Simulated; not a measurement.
# VPt2 (Immm): equation of state

How stiff is VPt2 in PBE, and what volume does it want? The cell is scaled to several volumes.

Everything below comes from runs of the program. Logs are shortened: lines on timing, memory, paths and dates and some standing lists are left out, and cuts for length are marked.

### 1 Starting point

It takes space group Immm (No. 71, orthorhombic). Conventional cell: a = 2.730 Å, b = 3.800 Å, c = 8.323 Å, α = 90.00°, β = 90.00°, γ = 90.00°. Pt (site symmetry mm2) has 7 Pt at 2.65 to 2.79 Å and 5 V at 2.69 to 2.84 Å as nearest neighbours. V (site symmetry mmm) has 10 Pt at 2.69 to 2.84 Å and 2 V at 2.73 Å as nearest neighbours.

### 2 Single point, PBE, collinear spin, ferromagnetic start, 13.53 Å³/atom (volume scaled by 0.94)

File input.yaml:

```yaml
crystal:
  lattice:
    - [-1.3371350384, 1.8612136066, 4.0765475914]
    - [1.3371350384, -1.8612136066, 4.0765475914]
    - [1.3371350384, 1.8612136066, -4.0765475914]
  atoms:
    - { symbol: Pt, position: [0.341, 0.341, 0.0] }
    - { symbol: Pt, position: [0.659, 0.659, 0.0] }
    - { symbol: V, position: [0.0, 0.0, 0.0], spin: 2.0 }
hamiltonian:
  xc: pbe
  pseudopotentials: { kind: paw }
magnetization:
  spin_polarized: true
kpoints:
  mp_grid: { grid: [12, 12, 12] }
scf:
  occupations: { method: fermi_dirac, width: 0.05 }
output:
  forces: true
  stress: true
  eigenvalues: true
```

Potentials or basis: built-in PAW.

Started as:

```
$ dft run input.yaml --threads 2 --pin off --max-ram 5120MiB --backend cpu --events-out ev --progress --plain --runs-dir out
```

Output:

```text
Warning: RAYON_NUM_THREADS=2 ignored (pool sized by the plan → 2); use --threads N
basis.fft_grid_basis auto: the FFT boxes are laid along the combinations [[1, 0, 1], [0, 1, 1], [0, 0, 1]] of the cell's own vectors, 3.722, 2.674 and 4.677 Å long. The dense box has 25×18×32 points. Along the cell's own vectors, as sized, it would have 32×32×32, 2.28 times as many. Of the 8 symmetry operations that the crystal satisfies within crystal.symmetry.tolerance (time reversal apart; of a slab, those that keep its plane) the dense box along the cell's own vectors carries 8, and the one as laid loses 6 of those. basis.fft_grid_basis: typed keeps the cell's own vectors: state it where this run's energies or levels are differenced outside the engine with another run's, or held beside a run that keeps those vectors.
Engine: dft, aarch64-unknown-linux-gnu
Pseudopotentials: kind: paw
Pseudopotential: Pt, paw, valence charge 18, recommended cutoff 420 eV (normal), Pt.paw
Pseudopotential: V, paw, valence charge 13, recommended cutoff 420 eV (normal), V.paw
Functional definition: PBE
  parameter kappa = 0.804
  parameter beta = 0.06672455060314922
  exchange = pbe_x(kappa = kappa, mu = beta*pi^2/3)
  correlation = pbe_c(beta = beta)
Crystal: 3 atoms, lattice volume = 40.581 Å³
Basis set: ecut = 420 eV, 807 PW (Γ), FFT grids on a1+a3, a2+a3, a3, exchange–correlation on 50×36×64 points (8 copies of the dense FFT grid, shifted against one another)
Bands: 31, of which v1, the nominal top of the filled ones, is band 25 counted from 1 (24 counted from 0)
Symmetry: 8 space group operations
Space group: Immm (ITA 71), of the structure as read, at distance tolerance 3.4e-5 Å
Magnetic group: BNS 71.533 (UNI 631), of the structure as read, at distance tolerance 3.4e-5 Å
k-points: 280 of 1728
Non-local potential: Pt, projectors of the file, l = 0: 3, l = 1: 2, l = 2: 2, l = 3: 1
Non-local potential: V, projectors of the file, l = 0: 3, l = 1: 2, l = 2: 3, l = 3: 1
PAW form: soft (Blöchl's): semilocal exchange-correlation on the pseudo side does not see the compensation charge
PAW one-centre angular grid: Pt, 590 points (default); XC on 64 Gauss nodes
[... 20 lines left out ...]
SCF 1 converged in 12 iterations: F = -27959.837517 eV  dr2 = 9.71e-10
WARN: the starting moments were not kept: the SCF closed with an absolute magnetisation of 1.8e-6 μB, where they sum to 2 μB in size (1 site). That is at most 0.1 of that sum. Measured as dr2_m measures the in/out step, that magnetisation stands 1.7e-12 eV from none, at or under the dr2_threshold of 1.0e-7 eV: it is no larger than a step whose dr2_m would equal this threshold. The system may hold no moment; this SCF shows only that its start led to no more than that. To try another start: raise the starting moments (crystal.atoms[].spin, magnetization.per_species, magnetization.initial_magnetization, or on a non-collinear deck that types none of these the spinor_matrix: blocks that start its atoms; where the total moment is fixed, keep their sum and leave initial_magnetization as it is; typed ones take the place of any that the run laid by itself, positive ones on a crystal's lanthanoids without a Hubbard term where scf.initial_density.shell_occupations: [] is typed) or, if the notice of its spin-set hold's release reads "site moments contracting" or "site moments show no strong build", lengthen the hold (scf.mixing.spin_hold: { on: { confirm: 4 } }). Each may lead to a state that holds a moment. A second SCF, from the converged charge density, with the starting moments and any scf.initial_density.shell_occupations laid on it anew, would have followed, and was not run: the deck does not ask for one (magnetization.retry_lost_moments is false, the default). To let it run, set magnetization.retry_lost_moments: true and run the deck again, where that key's refused combinations let it; where memory then withholds it, that run's warning says so.
SCF converged after 12 iterations
Magnetization: 0.0000 μB (24.5000 up, 24.5000 down)
Absolute magnetization: 0.0000 μB (∫|ρ↑−ρ↓|, with the PAW one-centre terms)
Spin contamination: 0.0000 ħ² per cell (⟨S²⟩ above its minimum at these occupations)
Per-site moments (μB) at R_I (Å): [(-1.0088042895001943e-7, 1.06948226060379), (-1.0088042920305734e-7, 1.06948226060379), (1.351231805955226e-6, 1.0861015434608488)]
Free energy (F): -27959.837517 eV
Harris-Foulkes:  -27959.837517 eV  (|F-HF|=8.66e-10)
Internal energy: -27959.821106 eV  (E = F + TS)
E sigma→0 (E₀):  -27959.829312 eV
Entropy (-TS):   -0.016411 eV (-5.470 meV/atom)
Fermi energy:    23.621654 eV
--- Per-component energies (eV) ---
  E_band       = -334.236549
  E_kinetic    = 1621.097952
  E_local      = -3637.372409  (includes V_loc(G=0)·N_el)
  E_nonlocal   = 350.501712
  E_hartree    = 1442.233155
  E_xc         = -659.117128
  E_vxc        = -777.948387  (∫ρ·V_xc dr)
  E_paw        = -20020.442377  (= ΣΔE_a)
  E_vpaw       = -774.982011  (= ΣTr[D̂ρ^β])
  E_aug_tail   = 0.000644  (compensation charges beyond the density's cutoff)
  E_ewald      = -7056.722654
  E_smearing   = -0.016411  (= −TS)
  E_closure    = 0.000000  (closes the sum)
  Σ components = -27959.837517   (vs F -27959.837517, Δ=0.00e0)
--- Forces (eV/Å), atoms counted from 1 ---
  atom   1  Pt     0.00000000    -0.00000000    -0.63657525
  atom   2  Pt     0.00000000     0.00000000     0.63657525
  atom   3  V      0.00000000     0.00000000    -0.00000000
  max |Σ_I F_I| component: 1.58e-30 eV/Å
--- Stress (GPa, compression-positive) ---
       23.947168       0.000000       0.000000
        0.000000      24.611058       0.000000
        0.000000       0.000000      28.505208
  P = ⅓ Tr σ = 25.6878 GPa (256.878 kbar)
--- Band table (eV; the first three rows and the last of 560) ---
  k-point 0 ↑: bands = ["-75.3272", "-75.2846", "-40.9116", "-29.7284", "-29.6675", "-29.4520", "-29.4229", "-29.3462", "-29.3390", "-14.7995", "-14.7789", "-14.4381", "13.3966", "16.8902", "18.0409", "18.0694", "18.9694", "19.2559", "19.6559", "20.1362", "21.3919", "21.6522", "21.9120", "22.6190", "22.6830", "23.6560", "24.7107", "25.4009", "28.8939", "28.9080", "32.9193"]
  k-point 1 ↑: bands = ["-75.3250", "-75.2843", "-40.9076", "-29.7265", "-29.6605", "-29.4543", "-29.4489", "-29.3733", "-29.3338", "-14.7953", "-14.7772", "-14.4704", "13.6979", "17.1185", "18.1327", "18.1598", "18.8007", "19.2421", "19.4022", "20.1569", "21.2146", "21.3505", "21.8827", "22.1659", "23.5495", "23.7074", "24.6877", "25.4741", "29.1458", "29.2835", "31.8892"]
  k-point 2 ↑: bands = ["-75.3189", "-75.2834", "-40.8968", "-29.7209", "-29.6424", "-29.5102", "-29.4733", "-29.4352", "-29.3276", "-14.7844", "-14.7719", "-14.5577", "14.5287", "17.7248", "18.1867", "18.2904", "18.4438", "19.1018", "19.2578", "20.0274", "20.6608", "21.0752", "21.8781", "22.5838", "23.8434", "23.8641", "24.7306", "25.4197", "29.8230", "30.0990", "30.6419"]
  k-point 279 ↓: bands = ["-75.3126", "-75.2992", "-40.9125", "-29.6964", "-29.5935", "-29.4729", "-29.4457", "-29.4225", "-29.3231", "-14.8068", "-14.7770", "-14.4374", "15.3637", "16.0172", "16.5353", "17.3768", "18.0771", "19.3491", "20.5459", "20.6301", "20.6911", "21.7311", "22.3745", "22.7264", "23.3089", "25.1577", "25.3109", "25.3877", "25.7824", "26.1498", "35.0060"]
```

Run time: 30 s. Hardware: 2 threads of Arm Neoverse V1, shared host; peak memory 0.75 GiB.

Results:

* Free energy: -27959.8375 eV
* Pressure: 25.7 GPa
* Largest force: 0.637 eV/Å
* Band gap on the k mesh: none (metal or under the smearing width)
* Net moment: 0.00 μB per cell
* Absolute moment: 0.00 μB per cell

Caveat: the starting moments weren't kept.

### 3 Single point, PBE, collinear spin, ferromagnetic start, 13.81 Å³/atom (volume scaled by 0.96)

Changes to input.yaml since step 2:

```diff
@@ -2,5 +2,5 @@
   lattice:
-    - [-1.3371350384, 1.8612136066, 4.0765475914]
-    - [1.3371350384, -1.8612136066, 4.0765475914]
-    - [1.3371350384, 1.8612136066, -4.0765475914]
+    - [-1.3465517926, 1.8743211765, 4.1052566189]
+    - [1.3465517926, -1.8743211765, 4.1052566189]
+    - [1.3465517926, 1.8743211765, -4.1052566189]
   atoms:
@@ -22 +22,5 @@
   eigenvalues: true
+  write_density: true
+  write_potential: true
+  elf: true
+  volumetric_format: npy
```

Potentials or basis: built-in PAW.

Started as:

```
$ dft run input.yaml --threads 2 --pin off --max-ram 5120MiB --backend cpu --events-out ev --progress --plain --runs-dir out
```

Run time: 40 s. Hardware: 2 threads of Arm Neoverse V1, shared host; peak memory 0.76 GiB.

Results (log left out):

| Item | Value |
| --- | --- |
| Free energy | -27959.9557 eV |
| Pressure | 18.3 GPa |
| Largest force | 0.565 eV/Å |
| Band gap on the k mesh | none (metal or under the smearing width) |
| Net moment | 0.00 μB per cell |
| Absolute moment | 0.00 μB per cell |

Caveat: the starting moments weren't kept.

### 4 Single point, PBE, collinear spin, ferromagnetic start, 14.10 Å³/atom (volume scaled by 0.98)

Changes to input.yaml since step 3:

```diff
@@ -2,5 +2,5 @@
   lattice:
-    - [-1.3465517926, 1.8743211765, 4.1052566189]
-    - [1.3465517926, -1.8743211765, 4.1052566189]
-    - [1.3465517926, 1.8743211765, -4.1052566189]
+    - [-1.3558386501, 1.8872479379, 4.1335696282]
+    - [1.3558386501, -1.8872479379, 4.1335696282]
+    - [1.3558386501, 1.8872479379, -4.1335696282]
   atoms:
```

Started as:

```
$ dft run input.yaml --threads 2 --pin off --max-ram 5120MiB --backend cpu --events-out ev --progress --plain --runs-dir out
```

Run time: 42 s. Hardware: 2 threads of Arm Neoverse V1, shared host; peak memory 0.77 GiB.

The run converged. Its results:

```yaml
Free_energy: -27960.0363 eV
Pressure: 11.7 GPa
Largest_force: 0.498 eV/Å
Band_gap_on_the_k_mesh: none (metal or under the smearing width)
Net_moment: 0.00 μB per cell
Absolute_moment: 0.00 μB per cell
```

Caveat: the starting moments weren't kept.

### 5 Single point, PBE, collinear spin, ferromagnetic start, 14.39 Å³/atom

Changes to input.yaml since step 4:

```diff
@@ -2,5 +2,5 @@
   lattice:
-    - [-1.3558386501, 1.8872479379, 4.1335696282]
-    - [1.3558386501, -1.8872479379, 4.1335696282]
-    - [1.3558386501, 1.8872479379, -4.1335696282]
+    - [-1.365, 1.9, 4.1615]
+    - [1.365, -1.9, 4.1615]
+    - [1.365, 1.9, -4.1615]
   atoms:
@@ -22,5 +22 @@
   eigenvalues: true
-  write_density: true
-  write_potential: true
-  elf: true
-  volumetric_format: npy
```

Started as:

```
$ dft run input.yaml --threads 2 --pin off --max-ram 5120MiB --backend cpu --events-out ev --progress --plain --runs-dir out
```

Wall time 32 s (2 threads of Arm Neoverse V1, shared host); peak memory 0.77 GiB.

It converged, with:

| Quantity | Value |
| --- | --- |
| Free energy | -27960.0835 eV |
| Pressure | 5.9 GPa |
| Largest force | 0.435 eV/Å |
| Band gap on the k mesh | none (metal or under the smearing width) |
| Net moment | 0.00 μB per cell |
| Absolute moment | 0.00 μB per cell |

Caveat: the starting moments weren't kept.

### 6 Single point, PBE, collinear spin, ferromagnetic start, 14.68 Å³/atom (volume scaled by 1.02)

Changes to input.yaml since step 5:

```diff
@@ -2,5 +2,5 @@
   lattice:
-    - [-1.365, 1.9, 4.1615]
-    - [1.365, -1.9, 4.1615]
-    - [1.365, 1.9, -4.1615]
+    - [-1.3740399985, 1.9125831482, 4.1890604058]
+    - [1.3740399985, -1.9125831482, 4.1890604058]
+    - [1.3740399985, 1.9125831482, -4.1890604058]
   atoms:
```

Potentials or basis: built-in PAW.

Started as:

```
$ dft run input.yaml --threads 2 --pin off --max-ram 5120MiB --backend cpu --events-out ev --progress --plain --runs-dir out
```

Run time: 32 s. Hardware: 2 threads of Arm Neoverse V1, shared host; peak memory 0.78 GiB.

The run converged. Its results:

```yaml
Free_energy: -27960.1010 eV
Pressure: 0.7 GPa
Largest_force: 0.375 eV/Å
Band_gap_on_the_k_mesh: none (metal or under the smearing width)
Net_moment: 0.00 μB per cell
Absolute_moment: 0.00 μB per cell
```

Caveat: the starting moments weren't kept.

### 7 Single point, PBE, collinear spin, ferromagnetic start, 14.97 Å³/atom (volume scaled by 1.04)

Changes to input.yaml since step 6:

```diff
@@ -2,5 +2,5 @@
   lattice:
-    - [-1.3740399985, 1.9125831482, 4.1890604058]
-    - [1.3740399985, -1.9125831482, 4.1890604058]
-    - [1.3740399985, 1.9125831482, -4.1890604058]
+    - [-1.3829625862, 1.9250028673, 4.216262859]
+    - [1.3829625862, -1.9250028673, 4.216262859]
+    - [1.3829625862, 1.9250028673, -4.216262859]
   atoms:
```

Started as:

```
$ dft run input.yaml --threads 2 --pin off --max-ram 5120MiB --backend cpu --events-out ev --progress --plain --runs-dir out
```

It took 35 s on 2 threads of Arm Neoverse V1, shared host; peak memory 0.79 GiB.

The run converged. Its results:

| Property | Result |
| --- | --- |
| Free energy | -27960.0921 eV |
| Pressure | -3.9 GPa |
| Largest force | 0.318 eV/Å |
| Band gap on the k mesh | none (metal or under the smearing width) |
| Net moment | 0.00 μB per cell |
| Absolute moment | 0.00 μB per cell |

Caveat: the starting moments weren't kept.

### 8 Single point, PBE, collinear spin, ferromagnetic start, 15.25 Å³/atom (volume scaled by 1.06)

Changes to input.yaml since step 7:

```diff
@@ -2,5 +2,5 @@
   lattice:
-    - [-1.3829625862, 1.9250028673, 4.216262859]
-    - [1.3829625862, -1.9250028673, 4.216262859]
-    - [1.3829625862, 1.9250028673, -4.216262859]
+    - [-1.3917715026, 1.9372643626, 4.2431187605]
+    - [1.3917715026, -1.9372643626, 4.2431187605]
+    - [1.3917715026, 1.9372643626, -4.2431187605]
   atoms:
```

Started as:

```
$ dft run input.yaml --threads 2 --pin off --max-ram 5120MiB --backend cpu --events-out ev --progress --plain --runs-dir out
```

It took 78 s on 2 threads of Arm Neoverse V1, shared host; peak memory 0.8 GiB.

It converged, with:

```yaml
Free_energy: -27960.0597 eV
Pressure: -8.0 GPa
Largest_force: 0.265 eV/Å
Band_gap_on_the_k_mesh: none (metal or under the smearing width)
Net_moment: 0.00 μB per cell
Absolute_moment: 0.00 μB per cell
```

Caveat: the starting moments weren't kept.

### 9 Equation of state, PBE, collinear spin, ferromagnetic start

Potentials or basis: built-in PAW.

No new run: the results of the series are fitted here.

Results:

```yaml
Equilibrium_volume: 14.72 Å³/atom
Bulk_modulus_at_fixed_shape_and_positions: 246 GPa
Pressure_derivative_of_the_bulk_modulus: 5.0
```

Energy against volume, from the lowest point:
| volume (Å³/atom) | energy (meV/atom) |
| --- | --- |
| 13.527 | 87.84 |
| 13.815 | 48.45 |
| 14.103 | 21.57 |
| 14.390 | 5.83 |
| 14.678 | 0.00 |
| 14.966 | 2.98 |
| 15.254 | 13.78 |

Caveat: the cell was scaled at fixed shape and fractional positions, which overstates the stiffness of a crystal with free parameters, most of all of layers and chains.
